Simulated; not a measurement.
# Point defect: Mn on a Si site in SiC

Method: DFT PBE, scalar-relativistic, plane waves, PAW. Settings: 420 eV cutoff, 4×4×4 k-mesh, Gaussian smearing of 0.01 eV, collinear spin.

Host crystal, relaxed:

```
Si C
1.0
     0.00000    2.18986    2.18986
     2.18986    0.00000    2.18986
     2.18986    2.18986    0.00000
Si C
1 1
Direct
  0.25000 0.25000 0.25000
  0.00000 0.00000 0.00000
```

Supercell of 16 atoms, rows in host cell vectors: 0 -2 2; 0 0 2; -2 0 2. Atoms relax at the host's cell, keeping the symmetry that the supercell leaves at the site. The cell is small, so energies carry finite-size errors of tenths of an eV. The host's Kohn–Sham gap is 1.37 eV. Atoms are taken from and returned to the elements' standard states. Charged cells are corrected for image charges with the computed static dielectric tensor (mean 10.4) and aligned with the host's potential at far atoms (alignment terms reach 0.40 eV; the program doubts the alignment in some charges, where it is up to 0.40 eV). No band-filling term is added, and the Fermi level counts from the host's valence band top.

Defect: Mn on a Si site at (0.250, 0.250, 0.250) of the host cell.

**Question.** What is the formation energy of the neutral defect?

**Answer.** 2.70 eV.

**Question.** Does the neutral defect carry a moment, and how do its surroundings relax?

**Answer.** It changes the cell's moment by 3.00 μB. The nearest neighbours before are 4 C at 1.90 Å; after relaxation the atoms near the site are 4 C at 1.94 Å; the largest move is 0.05 Å.

**Question.** Charges +1, 0, -1 were computed. Which is stable where in the gap?

**Answer.** Among the charges computed the stable one is +1 at the valence band top, changing to 0 at 0.51 eV. In charge -1 the extra carrier would gain by moving to a band edge of the host, so it isn't bound in the gap. In charge 0, -1 the cell has partly filled bands: a level of the defect may be part filled, the carrier may sit in the host's bands, or levels may cross between the k points, so transitions that involve it are doubtful. Levels between neighbouring charges: (+1/0) 0.51 eV, (0/-1) 1.88 eV.

Time and hardware: 7 of the runs behind this (inputs of 2 to 29 atoms) took 1 to 96 s of wall time each (median 15 s), on 1 to 10 threads of various Arm Neoverse and Intel Xeon processors (where recorded). For example: PBE single point, 1 s on 4 threads; PBE relaxation (3 runs), 15 to 20 s each on 4 threads. Launch command of the longest: `dft run input.yaml --threads 10 --pin off --max-ram 40960MiB --backend cpu --events-out ev --progress --plain --runs-dir out`. The times give a sense of scale, and aren't a controlled comparison. Some machines were shared, so the times are rough. The program was a development build.
